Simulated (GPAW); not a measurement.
Crystal: Pt.

```xyz
1
Lattice="-1.5822 1.5850 1.5847 1.6029 -1.5798 1.6002 1.5675 1.5651 -1.5795" Properties=species:S:1:pos:R:3 pbc="T T T"
Pt    0.0000    0.0000    0.0000
```

This isn't the form of Pt at room conditions, which is fcc.

The cell isn't the ideal one: cell sheared at random, sigma 0.01, atoms nudged by 0.01 Å.

- Program: GPAW 26.7.0
- Task: relaxation of cell and atoms
- Functional: PBE
- Dispersion: D4
- Potentials or basis: GPAW PAW data sets (gpaw-data 1.2.1)
- Cutoff: 600 eV
- Basis: pw
- k mesh: 7 × 7 × 7
- Occupations: fermi-dirac, width 0.05 eV
- Spin: no spin polarisation

At the start: pressure -9.3 GPa; volume 15.90 Å³/atom.

Task: Where does the relaxation end?

Result: Over 4 steps the energy falls by 20.5 meV/atom and the volume is 15.29 Å³/atom (-3.8 %); space group Im-3m (No. 229, to 0.05 Å).

The path:
```csv
step,energy change (eV),largest force (eV/Å),pressure (GPa),volume (Å³)
1,0.0000,0.0000,-9.34,15.90
2,-0.0197,0.0000,0.17,15.28
3,-0.0202,0.0000,0.15,15.28
4,-0.0205,0.0000,0.01,15.29
```

Final structure:
```
Pt
1.0
    -1.56486    1.55442    1.57216
     1.56464   -1.55442    1.57199
     1.56436    1.55401   -1.57211
Pt
1
Direct
  0.00000 0.00000 0.00000
```

Caveat: the k mesh is coarse (spacing up to 0.40 Å⁻¹), so the values aren't converged; the real-space grid changes only in steps as the cell moves; pairwise dispersion overbinds metals, which lowers pressure and volume.

Time and hardware: the PBE+D4 cell relaxation behind this needed 78 s (wall time) on one thread of Arm Neoverse V1. The host was shared with other jobs, which can slow a run.
